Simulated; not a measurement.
# Compressing Fe3Si

Method: DFT PBE, scalar-relativistic, plane waves, PAW. (420 eV cutoff, 14×14×14 k-mesh, Gaussian smearing of 0.10 eV, collinear spin)

Starting point, cell and atoms relaxed:

```
CELL_PARAMETERS angstrom
0.00000 2.80087 2.80087
2.80087 0.00000 2.80087
2.80087 2.80087 0.00000
ATOMIC_POSITIONS crystal
Fe 0.75000 0.75000 0.75000
Fe 0.25000 0.25000 0.25000
Fe 0.50000 0.50000 0.50000
Si 0.00000 0.00000 0.00000
```

Cell and atoms are relaxed at each pressure within the symmetry of the start, at zero temperature, so transitions that lower the symmetry aren't seen. The k-mesh given is that at zero pressure and may differ at others. a, b and c are the lengths of the cell vectors above. ΔH is E + PV over the energy at zero pressure.

```tsv
P (GPa)	V (Å³/atom)	V/V0	a (Å)	b (Å)	c (Å)	ΔH (eV/atom)	moment (μB/cell)
-1	11.04	1.005	3.967	3.967	3.967	-0.069	5.02
0	10.99	1.000	3.961	3.961	3.961	0.000	5.00
1	10.94	0.995	3.955	3.955	3.955	0.068	4.97
4	10.79	0.982	3.937	3.937	3.937	0.272	4.89
12	?	?	?	?	?	?	?
25	9.97	0.907	3.835	3.835	3.835	1.629	4.13
50	9.34	0.850	3.752	3.752	3.752	3.132	3.88
90	?	?	?	?	?	?	?
```

(1) What stands in the row for 12 GPa?

(2) What stands in the row for 90 GPa?

Results:

(1) V 10.44 Å³/atom; V/V0 0.950; a 3.894 Å; b 3.894 Å; c 3.894 Å; ΔH 0.802 eV/atom; moment 4.61 μB/cell.

(2) V 8.63 Å³/atom; V/V0 0.786; a 3.655 Å; b 3.655 Å; c 3.655 Å; ΔH 5.369 eV/atom; moment 3.69 μB/cell.

Run times: 8 of the runs behind this (inputs of 4 atoms) needed 50 to 95 s of wall time each (median 80 s), on one thread of Arm Neoverse V2 or Intel Xeon 6975P-C (Granite Rapids). Of these: PBE cell relaxation, 50 s. Launch command: `dft run input.yaml --threads 1 --pin off --max-ram 2560MiB --backend cpu --events-out ev --progress --plain --runs-dir out`. The hosts were shared with other jobs. The program was a development build.
